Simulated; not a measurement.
Wanted: the native input for a run.

```
Task                                : band structure
Functional                          : LDA
Potentials or basis                 : built-in PAW
Cutoff                              : 420 eV (not typed: the program's choice for these potentials)
k mesh                              : 6 × 6 × 6
Occupations                         : fermi-dirac, width 0.05 eV
Spin                                : collinear spin, ferromagnetic start
Starting moments                    : [0.0, 0.0, 3.0, 3.0, 0.0, 0.0, 0.0, 0.0, 0.0, 0.0, 0.0, 0.0] μB
Path                                : [["G", "X", "M", "G", "Z", "P", "N", "Z1", "M"], ["X", "P"]]
Points for each segment of the path : 10
```

YCrO4:

```xyz
12
Lattice="-3.5560 3.5560 3.1255 3.5560 -3.5560 3.1255 3.5560 3.5560 -3.1255" Properties=species:S:1:pos:R:3 pbc="T T T"
Y     0.0000    3.5560    1.5628
Y     0.0000    0.0000    0.0000
Cr    3.5560    0.0000    1.5628
Cr    0.0000    0.0000    3.1255
O     1.2944    0.0000    4.1757
O     3.5560    1.2944    2.6129
O     2.2616    3.5560    1.0502
O     3.5560   -1.2944    2.6129
O     4.8504    0.0000    0.5126
O     3.5560    2.2616   -1.0502
O     2.2616    0.0000    0.5126
O     0.0000    1.2944    2.0753
```

These files were run (other wordings do the same):

input.yaml

```yaml
crystal:
  lattice:
    - [-3.556, 3.556, 3.1255]
    - [3.556, -3.556, 3.1255]
    - [3.556, 3.556, -3.1255]
  atoms:
    - { symbol: "Y", position: [0.75, 0.25, 0.5] }
    - { symbol: "Y", position: [0.0, 0.0, 0.0] }
    - { symbol: Cr, position: [0.25, 0.75, 0.5], spin: 3.0 }
    - { symbol: Cr, position: [0.5, 0.5, 0.0], spin: 3.0 }
    - { symbol: O, position: [0.668, 0.85, 0.182] }
    - { symbol: O, position: [0.6, 0.918, 0.682] }
    - { symbol: O, position: [0.668, 0.486, 0.818] }
    - { symbol: O, position: [0.236, 0.918, 0.318] }
    - { symbol: O, position: [0.082, 0.764, 0.682] }
    - { symbol: O, position: [0.15, 0.332, 0.818] }
    - { symbol: O, position: [0.082, 0.4, 0.318] }
    - { symbol: O, position: [0.514, 0.332, 0.182] }
hamiltonian:
  xc: lda
  pseudopotentials: { kind: paw }
magnetization:
  spin_polarized: true
kpoints:
  mp_grid: { grid: [6, 6, 6] }
  band_path:
    path:
      - [[0.0, 0.0, 0.0], [0.0, 0.0, 0.5], [-0.5, 0.5, 0.5], [0.0, 0.0, 0.0], [0.443132566, 0.443132566, -0.443132566], [0.25, 0.25, 0.25], [0.0, 0.5, 0.0], [-0.443132566, 0.556867434, 0.443132566], [-0.5, 0.5, 0.5]]
      - [[0.0, 0.0, 0.5], [0.25, 0.25, 0.25]]
    npoints: 10
scf:
  occupations: { method: fermi_dirac, width: 0.05 }
  n_extra_bands: 30
output:
  forces: true
  stress: true
  eigenvalues: true
  fatbands: true
  write_density: true
  write_potential: true
  elf: true
  volumetric_format: npy
```

Potentials or basis: built-in PAW.

Launch:

```console
$ dft run input.yaml --threads 4 --pin off --max-ram 11264MiB --backend cpu --events-out ev --progress --plain --runs-dir out
```

Results of the run:

```yaml
Pressure: -3.8 GPa
Largest_force: 1.019 eV/Å
Band_gap_on_the_k_mesh: none (metal or under the smearing width)
Net_moment: 1.89 μB per cell
Absolute_moment: 2.03 μB per cell
Site_moments: Y +0.01; Cr +0.64; O +0.01 μB
```

Caveat: the pressure holds a Pulay correction of +0.8 GPa for the finite cutoff; semilocal functionals often make such compounds metallic where correlation or magnetic order opens a gap, which also shifts bond lengths; only a ferromagnetic start was run, and an antiferromagnetic order may lie lower in energy; the PAW data sets come from PBE, with cores solved anew for the run's functional, which leaves a small shift of forces and pressure; forces of over 1 eV/Å show positions far from the minimum, so gaps and moduli don't describe the material at rest.

It took 44 s on 4 threads of Arm Neoverse V2, on a shared host, peak memory 1.3 GiB.
